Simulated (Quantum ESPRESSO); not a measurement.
Crystal: HgS.

```
CELL_PARAMETERS angstrom
0.00000 2.79076 2.79076
2.79076 0.00000 2.79076
2.79076 2.79076 0.00000
ATOMIC_POSITIONS crystal
Hg 0.00000 0.00000 0.00000
S 0.50000 0.50000 0.50000
```

Measurements of this composition are mostly on another form, of space group No. 152.

```yaml
Program: Quantum ESPRESSO 7.5
Task: single point
Functional: PBE
Potentials_or_basis: SSSP 1.3 efficiency PBE
Cutoff: 816 eV
Density_cutoff: 5987 eV
k_mesh: 8 × 8 × 8
Occupations: fermi-dirac, width 0.05 eV
Spin: no spin polarisation
```

On this cell: pressure -0.9 GPa; largest force zero by symmetry; band gap on the k mesh none (metal or under the smearing width).

The same run follows on a disturbed copy (atoms moved at random, drawn with an rms of 0.05 Å):

```
Hg S
1.0
     0.00000    2.79076    2.79076
     2.79076    0.00000    2.79076
     2.79076    2.79076    0.00000
Hg S
1 1
Direct
  0.98708 0.00570 0.00066
  0.50421 0.49313 0.50371
```

Question: What changes?

Answer: The energy (extrapolated to zero smearing) moves by +1.5 meV/atom; pressure -0.8 GPa; largest force 0.094 eV/Å; band gap on the k mesh none (metal or under the smearing width).

Forces on the atoms (eV/Å):
```
Hg  -0.038  0.084  0.018
S    0.038 -0.084 -0.018
```

Stress tensor (GPa, compression positive):
```
-0.80  0.02  0.00
 0.02 -0.63 -0.01
 0.00 -0.01 -0.83
```

Timing: of two timed runs behind this (PBE single point; inputs of 2 atoms), the shorter took 33 s of wall time and the longer 4.2 min, on one thread of Arm Neoverse V1. Launch command: `OMP_NUM_THREADS=1 pw.x -in pw.in > pw.out`. The hosts were shared with other jobs, which can slow a run.
